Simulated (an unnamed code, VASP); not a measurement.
# Two plane-wave programs on FeSi2 (Linzhiite)

File INCAR:

```
ALGO = Normal
EDIFF = 1E-6
ENCUT = 520
ISIF = 2
ISMEAR = -1
ISPIN = 2
LASPH = T
LCHARG = F
LMAXMIX = 4
LMIXTAU = T
LORBIT = 11
LREAL = F
LWAVE = F
MAGMOM = 3 0 0
METAGGA = R2SCAN
NELM = 100
PREC = Accurate
SIGMA = 0.05
```

KPOINTS

```
k-points
0
Gamma
  10 10 5
```

File POSCAR:

```
FeSi2
1.0
    2.7366408154      0.0000000000      0.0000000000
    0.0000000000      2.7366408154      0.0000000000
    0.0000000000      0.0000000000      5.2285745534
Fe Si
1 2
Direct
    0.0000000000      0.0000000000      0.0000000000
    0.5000000000      0.5000000000      0.7300000000
    0.5000000000      0.5000000000      0.2700000000
```

File input.yaml:

```yaml
crystal:
  lattice:
    - [2.7366408154, 0.0, 0.0]
    - [0.0, 2.7366408154, 0.0]
    - [0.0, 0.0, 5.2285745534]
  atoms:
    - { symbol: Fe, position: [0.0, 0.0, 0.0], spin: 3.0 }
    - { symbol: Si, position: [0.5, 0.5, 0.73] }
    - { symbol: Si, position: [0.5, 0.5, 0.27] }
hamiltonian:
  xc: r2scan
  pseudopotentials: { kind: paw }
magnetization:
  spin_polarized: true
kpoints:
  mp_grid: { grid: [10, 10, 5] }
scf:
  occupations: { method: fermi_dirac, width: 0.05 }
output:
  forces: true
  stress: true
  eigenvalues: true
  write_density: true
  write_potential: true
  elf: true
  volumetric_format: npy
```

Change from the starting cell: volume scaled by 1.06.

Alike in both runs: task single point; functional r2SCAN; k mesh 10 × 10 × 5; occupations fermi-dirac, width 0.05 eV; collinear spin, ferromagnetic start.

|  | VASP | unnamed code |
| --- | --- | --- |
| version | VASP 6.6.1 | unnamed code |
| potentials or method | VASP PAW PBE potentials, release 64 (Fe, Si) | unnamed-code PAW |
| plane-wave cutoff (eV) | 520 | 500 |
| valence electrons in the cell | 16 | 24 |

|  | VASP | unnamed code | unnamed code less VASP |
| --- | --- | --- | --- |
| gap on the k mesh at the Fermi level (eV) | none | none | - |
| pressure (GPa) | -11.3 | -11.4 | -0.10 |
| largest component of the traceless stress (GPa) | 2.96 | 2.84 | -0.121 |
| rms of the force components (eV/Å) | 0.048 | 0.059 | +0.0116 |
| net moment per atom (μB) | 0.05 | 0.05 | 0.000 |
| size of the moment on the site where the two differ most (μB) | 0.20 | 0.21 | +0.007 |

Site moments also hang on the region over which each program counts them. Atom by atom the forces differ by 0.012 eV/Å (rms over components). A gap of «none» marks a metal or a gap that the smearing closes. The two sets of potentials don't hold the same shells in valence.

Caveats: the PAW data sets were made with another functional, which shifts forces and pressure a little (VASP); the magnetic or orbital state may not be the lowest (unnamed code); the PAW data sets come from PBE, with cores solved anew for the run's functional, which leaves a small shift of forces and pressure (unnamed code); the starting moments weren't kept (unnamed code).

Run times:

- unnamed code: 19 s of wall time on 2 threads of an AMD EPYC (Zen 3), started by `dft run input.yaml --threads 2 --pin off --max-ram 5632MiB --backend cpu --events-out ev --progress --plain --runs-dir out`.

Each time is that of a single run on a host shared with other jobs, which can slow it. A time includes anything else that the run computed. The unnamed code was a development build.
